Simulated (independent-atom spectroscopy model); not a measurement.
**Ca₃GeO: ion backscattering**

Material: Ca₃GeO, density 3.281 g/cm³ (from a cell in the Crystallography Open Database). Simulated ion backscattering from a thin film (Rutherford cross sections with L'Ecuyer screening, mean atomic weights, no energy loss or resonances); ideal resolution, and atoms about as light as the ion give no peak.

Conditions: 1.5 MeV ⁴He ions, scattering angle 170°.

```csv
energy (keV),assignment,relative intensity,kinematic factor,cross section (b/sr)
544,O,4.8,0.3625,0.132
1008,Ca,100.0,0.6718,0.914
1205,Ge,86.2,0.8033,2.36
```

Q: How do the shares of the listed intensity compare with the atomic fractions?

A: Ca: 52.3 % of the intensity, 60.0 % of the atoms; Ge: 45.1 % of the intensity, 20.0 % of the atoms; O: 2.5 % of the intensity, 20.0 % of the atoms. The Rutherford cross section grows roughly as Z².
